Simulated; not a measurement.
A relaxation computed with an electronic-structure code, from input to last step.

```yaml
crystal:
  lattice:
    - [-6.2652845342, -3.6172637124, 3.2948837584]
    - [-7.5183414411, 1.446905485, -3.2948837584]
    - [-2.5061138137, -7.2345274247, -3.2948837584]
  atoms:
    - { symbol: B, position: [0.9995967254, 0.0002520466, 0.0002520466] }
    - { symbol: B, position: [0.8329300588, 0.7919187133, 0.0419187133] }
    - { symbol: B, position: [0.8329300588, 0.0419187133, 0.7919187133] }
    - { symbol: B, position: [0.6662633921, 0.5835853799, 0.0835853799] }
    - { symbol: B, position: [0.1662633921, 0.2085853799, 0.9585853799] }
    - { symbol: B, position: [0.6662633921, 0.8335853799, 0.8335853799] }
    - { symbol: B, position: [0.1662633921, 0.4585853799, 0.7085853799] }
    - { symbol: B, position: [0.6662633921, 0.0835853799, 0.5835853799] }
    - { symbol: B, position: [0.1662633921, 0.7085853799, 0.4585853799] }
    - { symbol: B, position: [0.1662633921, 0.9585853799, 0.2085853799] }
    - { symbol: B, position: [0.4995967254, 0.3752520466, 0.1252520466] }
    - { symbol: B, position: [0.4995967254, 0.6252520466, 0.8752520466], spin: 0.111 }
    - { symbol: B, position: [0.9995967254, 0.2502520466, 0.7502520466] }
    - { symbol: B, position: [0.4995967254, 0.8752520466, 0.6252520466] }
    - { symbol: B, position: [0.9995967254, 0.5002520466, 0.5002520466], spin: 0.111 }
    - { symbol: B, position: [0.4995967254, 0.1252520466, 0.3752520466] }
    - { symbol: B, position: [0.9995967254, 0.7502520466, 0.2502520466] }
    - { symbol: B, position: [0.3329300588, 0.4169187133, 0.9169187133] }
    - { symbol: B, position: [0.3329300588, 0.6669187133, 0.6669187133] }
    - { symbol: B, position: [0.8329300588, 0.2919187133, 0.5419187133], spin: 0.111 }
    - { symbol: B, position: [0.3329300588, 0.9169187133, 0.4169187133] }
    - { symbol: B, position: [0.8329300588, 0.5419187133, 0.2919187133], spin: 0.111 }
    - { symbol: B, position: [0.6662633921, 0.3335853799, 0.3335853799] }
    - { symbol: B, position: [0.3329300588, 0.1669187133, 0.1669187133] }
    - { symbol: "N", position: [0.1103139412, 0.5560537867, 0.5560537867] }
    - { symbol: "N", position: [0.9436472746, 0.3477204534, 0.5977204534], spin: 0.111 }
    - { symbol: "N", position: [0.9436472746, 0.5977204534, 0.3477204534], spin: 0.111 }
    - { symbol: "N", position: [0.7769806079, 0.1393871201, 0.6393871201] }
    - { symbol: "N", position: [0.2769806079, 0.7643871201, 0.5143871201] }
    - { symbol: "N", position: [0.7769806079, 0.3893871201, 0.3893871201], spin: 0.111 }
    - { symbol: "N", position: [0.2769806079, 0.0143871201, 0.2643871201] }
    - { symbol: "N", position: [0.7769806079, 0.6393871201, 0.1393871201] }
    - { symbol: "N", position: [0.2769806079, 0.2643871201, 0.0143871201] }
    - { symbol: "N", position: [0.2769806079, 0.5143871201, 0.7643871201] }
    - { symbol: "N", position: [0.6103139412, 0.9310537867, 0.6810537867] }
    - { symbol: "N", position: [0.6103139412, 0.1810537867, 0.4310537867] }
    - { symbol: "N", position: [0.1103139412, 0.8060537867, 0.3060537867] }
    - { symbol: "N", position: [0.6103139412, 0.4310537867, 0.1810537867] }
    - { symbol: "N", position: [0.1103139412, 0.0560537867, 0.0560537867] }
    - { symbol: "N", position: [0.6103139412, 0.6810537867, 0.9310537867] }
    - { symbol: "N", position: [0.1103139412, 0.3060537867, 0.8060537867] }
    - { symbol: "N", position: [0.4436472746, 0.9727204534, 0.4727204534] }
    - { symbol: "N", position: [0.4436472746, 0.2227204534, 0.2227204534] }
    - { symbol: "N", position: [0.9436472746, 0.8477204534, 0.0977204534] }
    - { symbol: "N", position: [0.4436472746, 0.4727204534, 0.9727204534] }
    - { symbol: "N", position: [0.9436472746, 0.0977204534, 0.8477204534] }
    - { symbol: "N", position: [0.7769806079, 0.8893871201, 0.8893871201] }
    - { symbol: "N", position: [0.4436472746, 0.7227204534, 0.7227204534], spin: 0.111 }
    - { symbol: Li, position: [0.7083333333, 0.5572916667, 0.5885416667], spin: 0.111 }
  host:
    lattice:
      - [1.2530569068, 0.7234527425, 3.2948837584]
      - [-1.2530569068, 0.7234527425, 3.2948837584]
      - [0.0, -1.446905485, 3.2948837584]
    atoms:
      - { symbol: B, position: [0.9996975441, 0.9996975441, 0.9996975441] }
      - { symbol: "N", position: [0.3327354559, 0.3327354559, 0.3327354559] }
basis:
  ecutwfc: 420
  xc_grid: 2
kpoints:
  mp_grid: { grid: [2, 2, 2], shift: [0.5, 0.5, 0.5] }
hamiltonian:
  xc: pbe
  dispersion: d3bj
scf:
  occupations: { method: gaussian, width: 0.01 }
output:
  forces: true
  stress: false
  eigenvalues: true
  populations: true
  charged_corrections:
    defect_position: [0.70833333, 0.55729167, 0.58854167]
    epsilon: [[6.5997, 0.0, 0.0], [0.0, 6.5997, 0.0], [0.0, 0.0, 3.0904]]
  write_density: true
  write_potential: true
  elf: true
  volumetric_format: npy
magnetization:
  spin_polarized: true
relax:
  adjacent_minimum: "off"
  f_tol: 0.025
  max_steps: 45
```

```bash
dft run input.yaml --threads 4 --pin off --max-ram 6144MiB --backend cpu --events-out ev --progress --plain --runs-dir out
```

Computed with DFT PBE+D3(BJ), scalar-relativistic, plane waves, PAW.

The cell holds a point defect: Li interstitial, neutral.

Of 6 frames 4 are shown, positions in Å and forces in eV/Å; the SCF threshold varies from step to step.

```xyz
49
Lattice="-6.2653 -3.6173 3.2949 -7.5183 1.4469 -3.2949 -2.5061 -7.2345 -3.2949" Properties=species:S:1:pos:R:3:forces:R:3 pbc="T T T" step=1 free_energy_over_end_meV_per_atom=9.69
B    -6.2653   -3.6173    3.2919   -0.0629   -0.0552   -0.0567
B   -11.2775   -2.1704   -0.0030    0.0120    0.0793   -0.0140
B    -7.5183   -8.6814   -0.0030    0.1241    0.0852   -0.0087
B    -8.7714   -2.1704   -0.0030    0.0292   -0.0485   -0.0227
B    -5.0122   -7.2345   -3.2979    0.0580    0.0000   -0.0308
B   -12.5306   -7.2345   -3.2979   -0.1986   -0.0501   -0.0158
B    -6.2653   -5.0642   -3.2979   -0.0786    0.1603   -0.0265
B    -6.2653   -6.5111   -0.0030   -0.0659   -0.0163   -0.0253
B    -7.5183   -2.8938   -3.2979    0.0974   -0.1128   -0.0409
B    -8.7714   -0.7235   -3.2979    0.0585   -0.0053   -0.0305
B    -6.2653   -2.1704   -0.0030    0.0270   -0.1450   -0.0326
B   -10.0245   -7.2345   -3.2979    0.0400   -0.8975   -0.8508
B   -10.0245   -8.6814   -0.0030   -0.0123   -0.5897   -0.0110
B   -11.2775   -5.0642   -3.2979   -0.6802    0.4231   -0.4447
B   -11.2775   -6.5111   -0.0030   -1.6021   -0.8540    1.0862
B    -5.0122   -4.3407   -0.0030   -0.1189    0.0576   -0.0318
B   -12.5306   -4.3407   -0.0030   -0.3498    0.2291   -0.0548
B    -7.5183   -7.2345   -3.2979    0.2104   -0.0056   -0.0529
B    -8.7714   -5.0642   -3.2979    0.7148    0.4119   -0.3153
B    -8.7714   -6.5111   -0.0030    1.2514   -0.7093    0.8038
B   -10.0245   -2.8938   -3.2979    0.0420    0.1597   -0.0437
B   -10.0245   -4.3407   -0.0030   -0.0211    1.0724    0.5554
B    -7.5183   -4.3407   -0.0030    0.3133    0.2026   -0.0677
B    -3.7592   -2.1704   -0.0030   -0.0050   -0.0072    0.0088
N    -6.2653   -3.6173   -3.3008   -0.0777   -0.0820    0.0634
N   -10.0245   -7.2345   -0.0059    0.1249    0.1058    0.1588
N   -11.2775   -5.0642   -0.0059    0.3569    0.0624   -0.1471
N    -7.5183   -7.2345   -0.0059    0.0125   -0.0552    0.0230
N    -8.7714   -3.6173   -3.3008   -0.1038   -0.1544    0.0587
N    -8.7714   -5.0642   -0.0059   -0.2899   -0.0273   -0.1474
N    -2.5061   -2.8938   -0.0059   -0.0195   -0.0448    0.0241
N   -10.0245   -2.8938   -0.0059   -0.0078   -0.1057    0.0059
N    -3.7592   -0.7235   -0.0059   -0.0683    0.0058    0.0130
N    -7.5183   -5.7876   -3.3008   -0.1901   -0.0519    0.0420
N   -12.5306   -5.7876   -3.3008    0.1381   -0.0448    0.0588
N    -6.2653   -5.0642   -0.0059   -0.0254   -0.0051    0.0512
N    -7.5183   -1.4469   -3.3008    0.0506    0.0763    0.0508
N    -7.5183   -2.8938   -0.0059   -0.0696   -0.0295    0.0435
N    -1.2531   -0.7235   -0.0059    0.0302    0.0574    0.0606
N   -11.2775   -7.9580   -3.3008    0.0738    0.1127    0.1080
N    -5.0122   -5.7876   -3.3008    0.1382    0.0844    0.0365
N   -11.2775   -3.6173   -3.3008    0.0975   -0.1844    0.0680
N    -5.0122   -2.8938   -0.0059    0.0134    0.0261    0.0351
N   -12.5306   -2.8938   -0.0059    0.0528   -0.1001    0.0513
N    -8.7714   -7.9580   -3.3008   -0.1618    0.1764    0.1142
N    -8.7714   -9.4049   -0.0059   -0.1240    0.1124    0.0521
N   -13.7836   -7.9580   -3.3008    0.0731    0.0110    0.0016
N   -10.0245   -5.7876   -3.3008   -0.0758   -0.0543   -0.1596
Li  -10.1028   -6.0137   -1.4415    0.2692    0.7244   -0.9436
49
Lattice="-6.2653 -3.6173 3.2949 -7.5183 1.4469 -3.2949 -2.5061 -7.2345 -3.2949" Properties=species:S:1:pos:R:3:forces:R:3 pbc="T T T" step=3 free_energy_over_end_meV_per_atom=0.66
B    -6.2646   -3.6175    3.3074    0.0047    0.0005    0.0607
B   -11.2781   -2.1674    0.0266   -0.0223   -0.0012    0.0194
B    -7.5129   -8.6855    0.0358   -0.0231   -0.0767    0.0278
B    -8.7703   -2.1709   -0.0046   -0.0251    0.0512   -0.0005
B    -5.0098   -7.2351   -3.2970    0.0093   -0.0057    0.0082
B   -12.5336   -7.2375   -3.3617    0.0134   -0.0242    0.0577
B    -6.2706   -5.0700   -3.2946    0.0003   -0.0940   -0.0200
B    -6.2625   -6.5131    0.0116    0.0558   -0.0084    0.0032
B    -7.5254   -2.8956   -3.2904   -0.0783    0.0407   -0.0169
B    -8.7699   -0.7224   -3.2918    0.0043    0.0296    0.0107
B    -6.2648   -2.1756   -0.0284    0.0027    0.0542   -0.0280
B   -10.0247   -7.2523   -3.4663   -0.0452    0.0178    0.0178
B   -10.0240   -8.6906    0.0393    0.0097    0.0064    0.0332
B   -11.2919   -5.0567   -3.4361    0.0334   -0.0357   -0.0142
B   -11.3059   -6.5265    0.1542    0.0001    0.0095   -0.0583
B    -5.0157   -4.3394   -0.0167    0.0484   -0.0144   -0.0247
B   -12.5359   -4.3366    0.0372   -0.0275    0.0161    0.0256
B    -7.5150   -7.2392   -3.3738    0.0110   -0.0146    0.0102
B    -8.7610   -5.0586   -3.4324   -0.0495   -0.0101    0.0233
B    -8.7486   -6.5254    0.1591   -0.0388    0.0078   -0.0791
B   -10.0266   -2.8902   -3.3569    0.0216    0.0010    0.0045
B   -10.0255   -4.3203    0.1309   -0.0166   -0.0276   -0.0074
B    -7.5138   -4.3390    0.0448    0.0239    0.0124    0.0106
B    -3.7587   -2.1710   -0.0090    0.0310    0.0290   -0.0056
N    -6.2822   -3.6279   -3.2282    0.1209    0.0765    0.0434
N   -10.0243   -7.2300    0.0733   -0.0019   -0.1410    0.2728
N   -11.2751   -5.0660    0.0759   -0.0197   -0.0580    0.0834
N    -7.5066   -7.2430    0.0832   -0.0747    0.0803    0.0113
N    -8.7760   -3.6172   -3.3697    0.0189    0.0393    0.0112
N    -8.7744   -5.0669    0.0921    0.0087   -0.0588    0.0663
N    -2.5060   -2.8929   -0.0129   -0.0149   -0.0126    0.0013
N   -10.0247   -2.8862    0.0648    0.0216   -0.0359   -0.0294
N    -3.7578   -0.7252   -0.0239   -0.0153   -0.0008    0.0134
N    -7.5202   -5.7933   -3.3802    0.0533    0.0180    0.0209
N   -12.5321   -5.7903   -3.3704   -0.0322    0.0254   -0.0081
N    -6.2657   -5.0657    0.0201   -0.0348   -0.0016    0.0040
N    -7.5190   -1.4464   -3.2761    0.0258   -0.0292   -0.0195
N    -7.5190   -2.8958    0.0069    0.0069   -0.0348    0.0085
N    -1.2508   -0.7223    0.0089   -0.0115   -0.0159   -0.0428
N   -11.2792   -7.9613   -3.3840   -0.0079   -0.0224   -0.0230
N    -5.0118   -5.7886   -3.2801   -0.0192    0.0166   -0.0219
N   -11.2806   -3.6156   -3.3751   -0.0302    0.0180    0.0368
N    -5.0119   -2.8943   -0.0061   -0.0178   -0.0147    0.0322
N   -12.5297   -2.8934    0.0268    0.0151   -0.0160   -0.0610
N    -8.7714   -7.9629   -3.3948    0.0244   -0.0339    0.0261
N    -8.7703   -9.4050    0.0337    0.0150    0.0282   -0.0729
N   -13.7816   -7.9594   -3.3006   -0.0120    0.0173   -0.0456
N   -10.0278   -5.7902   -3.4395   -0.0387   -0.0473   -0.1119
Li  -10.0728   -5.9423   -1.4838    0.0769    0.2398   -0.2534
49
Lattice="-6.2653 -3.6173 3.2949 -7.5183 1.4469 -3.2949 -2.5061 -7.2345 -3.2949" Properties=species:S:1:pos:R:3:forces:R:3 pbc="T T T" step=4 free_energy_over_end_meV_per_atom=0.04
B    -6.2654   -3.6208    3.2983   -0.0044    0.0060   -0.0079
B   -11.2804   -2.1701    0.0181    0.0080   -0.0153    0.0115
B    -7.5160   -8.6895    0.0237   -0.0272    0.0107    0.0052
B    -8.7723   -2.1725    0.0014    0.0089   -0.0103    0.0052
B    -5.0101   -7.2384   -3.2966   -0.0124    0.0134   -0.0014
B   -12.5364   -7.2412   -3.3718    0.0238    0.0153    0.0035
B    -6.2692   -5.0739   -3.3016    0.0203    0.0122    0.0230
B    -6.2639   -6.5162    0.0084   -0.0101    0.0130    0.0058
B    -7.5254   -2.8969   -3.3007    0.0270   -0.0045    0.0216
B    -8.7708   -0.7243   -3.2960    0.0012   -0.0118    0.0009
B    -6.2654   -2.1768   -0.0130   -0.0038   -0.0079    0.0101
B   -10.0280   -7.2550   -3.4620    0.0040    0.0134    0.0034
B   -10.0247   -8.6935    0.0469    0.0088   -0.0286   -0.0441
B   -11.2936   -5.0605   -3.4560   -0.0275   -0.0094    0.0101
B   -11.3013   -6.5284    0.1499   -0.0017   -0.0237   -0.0407
B    -5.0154   -4.3420   -0.0082   -0.0094    0.0049    0.0107
B   -12.5375   -4.3401    0.0395   -0.0136    0.0084   -0.0164
B    -7.5155   -7.2421   -3.3654    0.0043    0.0252   -0.0007
B    -8.7627   -5.0611   -3.4549    0.0378    0.0055    0.0263
B    -8.7527   -6.5295    0.1668   -0.0003   -0.0144    0.0269
B   -10.0272   -2.8920   -3.3580    0.0293    0.0038   -0.0255
B   -10.0278   -4.3220    0.1587    0.0023   -0.0033    0.0236
B    -7.5140   -4.3420    0.0672    0.0514    0.0298   -0.0209
B    -3.7587   -2.1729    0.0015   -0.0093   -0.0048    0.0051
N    -6.2762   -3.6276   -3.2364   -0.0617   -0.0069   -0.0012
N   -10.0248   -7.2365    0.1019    0.0253    0.0213    0.0050
N   -11.2759   -5.0704    0.0944    0.0220    0.0585    0.0051
N    -7.5115   -7.2441    0.0786    0.0165   -0.0120    0.0070
N    -8.7756   -3.6181   -3.3796   -0.0257   -0.0033   -0.0090
N    -8.7758   -5.0717    0.1185   -0.0412    0.0177    0.0035
N    -2.5071   -2.8956   -0.0105    0.0151    0.0028    0.0027
N   -10.0261   -2.8894    0.0699   -0.0146    0.0083    0.0077
N    -3.7587   -0.7277   -0.0133   -0.0003    0.0030   -0.0065
N    -7.5193   -5.7950   -3.3834   -0.0132   -0.0197   -0.0120
N   -12.5356   -5.7926   -3.3852    0.0097   -0.0254    0.0031
N    -6.2672   -5.0684    0.0309   -0.0171    0.0000   -0.0118
N    -7.5193   -1.4492   -3.2834   -0.0023   -0.0056   -0.0025
N    -7.5199   -2.8989    0.0256   -0.0160   -0.0165   -0.0066
N    -1.2521   -0.7256   -0.0001    0.0248   -0.0119    0.0014
N   -11.2820   -7.9654   -3.3906   -0.0157    0.0216    0.0082
N    -5.0121   -5.7926   -3.2828   -0.0120    0.0113    0.0090
N   -11.2821   -3.6181   -3.3734    0.0167   -0.0309    0.0093
N    -5.0127   -2.8969    0.0113   -0.0065   -0.0030   -0.0114
N   -12.5308   -2.8972    0.0130    0.0122   -0.0183    0.0104
N    -8.7722   -7.9656   -3.3814   -0.0208    0.0174    0.0134
N    -8.7715   -9.4085    0.0178   -0.0004    0.0075    0.0179
N   -13.7851   -7.9622   -3.3188    0.0148   -0.0050    0.0036
N   -10.0300   -5.7928   -3.4687   -0.0241   -0.0557   -0.0099
Li  -10.0229   -5.8071   -1.5034    0.0071    0.0173   -0.0714
49
Lattice="-6.2653 -3.6173 3.2949 -7.5183 1.4469 -3.2949 -2.5061 -7.2345 -3.2949" Properties=species:S:1:pos:R:3:forces:R:3 pbc="T T T" step=6 free_energy_over_end_meV_per_atom=0.00
B    -6.2655   -3.6212    3.3001   -0.0039   -0.0006   -0.0012
B   -11.2806   -2.1705    0.0298    0.0004   -0.0029    0.0014
B    -7.5168   -8.6896    0.0294   -0.0033    0.0003    0.0009
B    -8.7728   -2.1725    0.0119    0.0025   -0.0028    0.0006
B    -5.0104   -7.2387   -3.2983   -0.0024    0.0015    0.0005
B   -12.5365   -7.2417   -3.3617    0.0011    0.0026    0.0000
B    -6.2690   -5.0740   -3.3047    0.0030   -0.0034    0.0002
B    -6.2647   -6.5168    0.0109   -0.0023    0.0036    0.0009
B    -7.5256   -2.8976   -3.3052    0.0016    0.0004    0.0000
B    -8.7709   -0.7254   -3.2986    0.0000    0.0006    0.0008
B    -6.2659   -2.1773   -0.0093    0.0032    0.0017   -0.0002
B   -10.0289   -7.2558   -3.4563    0.0015   -0.0008    0.0007
B   -10.0245   -8.6937    0.0380   -0.0027   -0.0034   -0.0015
B   -11.2950   -5.0628   -3.4570   -0.0005   -0.0007   -0.0002
B   -11.3009   -6.5283    0.1328   -0.0014   -0.0030   -0.0012
B    -5.0154   -4.3433   -0.0101    0.0005    0.0032   -0.0002
B   -12.5381   -4.3403    0.0378   -0.0018   -0.0003    0.0005
B    -7.5159   -7.2425   -3.3627    0.0019    0.0044    0.0008
B    -8.7625   -5.0627   -3.4602    0.0078    0.0013    0.0034
B    -8.7536   -6.5294    0.1652    0.0013   -0.0010    0.0025
B   -10.0270   -2.8932   -3.3635    0.0041    0.0001   -0.0015
B   -10.0281   -4.3217    0.1657    0.0006    0.0022    0.0020
B    -7.5133   -4.3415    0.0662    0.0027    0.0002   -0.0014
B    -3.7593   -2.1741    0.0009   -0.0013    0.0010   -0.0019
N    -6.2771   -3.6278   -3.2459   -0.0012    0.0020    0.0006
N   -10.0244   -7.2362    0.0903    0.0020    0.0084   -0.0020
N   -11.2756   -5.0689    0.0902    0.0022   -0.0002   -0.0020
N    -7.5118   -7.2444    0.0830   -0.0008   -0.0015   -0.0008
N    -8.7761   -3.6194   -3.3848   -0.0036   -0.0001   -0.0005
N    -8.7766   -5.0709    0.1198   -0.0025   -0.0017    0.0002
N    -2.5072   -2.8968   -0.0134   -0.0012    0.0019    0.0004
N   -10.0265   -2.8887    0.0840   -0.0021    0.0005   -0.0024
N    -3.7591   -0.7285   -0.0129    0.0029   -0.0027   -0.0002
N    -7.5194   -5.7962   -3.3840   -0.0044   -0.0019   -0.0032
N   -12.5365   -5.7940   -3.3804    0.0013   -0.0004   -0.0015
N    -6.2679   -5.0689    0.0273   -0.0008    0.0005    0.0009
N    -7.5196   -1.4501   -3.2871    0.0012    0.0010   -0.0001
N    -7.5205   -2.8992    0.0281   -0.0019   -0.0019    0.0003
N    -1.2520   -0.7266   -0.0019    0.0045    0.0014    0.0033
N   -11.2827   -7.9654   -3.3796   -0.0026   -0.0008   -0.0029
N    -5.0124   -5.7927   -3.2865   -0.0007    0.0000   -0.0004
N   -11.2820   -3.6203   -3.3752   -0.0019   -0.0007    0.0021
N    -5.0133   -2.8981    0.0096   -0.0006   -0.0012    0.0002
N   -12.5310   -2.8978    0.0190    0.0000    0.0002   -0.0001
N    -8.7731   -7.9658   -3.3739   -0.0026   -0.0014   -0.0013
N    -8.7718   -9.4089    0.0189    0.0016   -0.0014    0.0009
N   -13.7853   -7.9627   -3.3078    0.0012    0.0004   -0.0009
N   -10.0310   -5.7949   -3.4744   -0.0037   -0.0052   -0.0026
Li  -10.0069   -5.7807   -1.5162    0.0010    0.0006    0.0060
```

It took 3.6 min on 4 threads of Arm Neoverse V1, with other jobs on the host, peak memory 1.6 GiB.